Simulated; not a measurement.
# RbLiSO4, one structure, two calculations

Cell: an entry of the Crystallography Open Database (COD) whose atoms were relaxed with PBE, the cell held.

Space group P2_1/c (No. 14); a = 5.2880, b = 8.7310, c = 10.5220 Å, β = 120.08°.

| site | Wyckoff | site symmetry | x | y | z |
| --- | --- | --- | --- | --- | --- |
| Rb | 4e | 1 | 0.4961 | 0.5059 | 0.2269 |
| Li | 4e | 1 | 0.1696 | 0.3196 | 0.4097 |
| S | 4e | 1 | 0.8321 | 0.2085 | 0.0754 |
| O13 | 4e | 1 | 0.8719 | 0.2511 | 0.9486 |
| O17 | 4e | 1 | 0.5457 | 0.2709 | 0.0488 |
| O21 | 4e | 1 | 0.8336 | 0.0390 | 0.0895 |
| O25 | 4e | 1 | 0.0768 | 0.2749 | 0.2128 |

One atom of each set is listed.

First run. Method: Kohn–Sham DFT, PBE, plane waves and PAW, scalar-relativistic, 420 eV cutoff, Γ-centred 5×3×3 k-points, Fermi–Dirac smearing 0.02 eV.

| site | V_zz (10²¹ V/m²) | η |
| --- | --- | --- |
| Rb | -2.48 | 0.79 |
| Li | 0.055 | 0.29 |
| S | 0.21 | 0.18 |
| O13 | 13.60 | 0.01 |
| O17 | 13.53 | 0.02 |
| O21 | 13.46 | 0.01 |
| O25 | 13.57 | 0.04 |

Second run. The same atoms and settings, except that the functional is r2SCAN and the cutoff is 500 eV.

(1) What does the second run give?

Answers

(1) 

```json
{"site": "Rb", "V_zz": "-2.60", "η": "0.81", "change of V_zz": "-0.12"}
{"site": "Li", "V_zz": "0.054", "η": "0.34", "change of V_zz": "0.00"}
{"site": "S", "V_zz": "0.20", "η": "0.35", "change of V_zz": "-0.01"}
{"site": "O13", "V_zz": "14.08", "η": "0.01", "change of V_zz": "+0.48"}
{"site": "O17", "V_zz": "13.98", "η": "0.02", "change of V_zz": "+0.45"}
{"site": "O21", "V_zz": "13.91", "η": "0.02", "change of V_zz": "+0.45"}
{"site": "O25", "V_zz": "14.02", "η": "0.04", "change of V_zz": "+0.45"}
```

The largest change of V_zz is on O13, from 13.60 to 14.08. In per cent, |V_zz| changes by +5 on Rb, +3 to +4 on O (all sites that start above 0.5). Where |V_zz| stays above 0.1, η moves most on S, from 0.18 to 0.35.

Without spin–orbit coupling (the program notes it for Rb) the gradients can shift by some per cent, and by up to a factor of two, as the program warns. With these PAW files V_zz is typically within 2 to 3 % of all-electron values, but misses above 10 % occur on Li.
For the second run: The largest force is 0.7 eV/Å, so the atoms aren't at the calculated equilibrium and relaxing them would move these values.

Run times: of two timed runs behind this (inputs of 28 atoms), the shorter took 2.9 min of wall time and the longer 4 min, on one thread of Arm Neoverse V2. Launch command: `dft run input.yaml --threads 1 --pin off --max-ram 3072MiB --backend cpu --events-out ev --progress --plain --runs-dir out`. The hosts were shared, so the times are rough. The program was a development build.
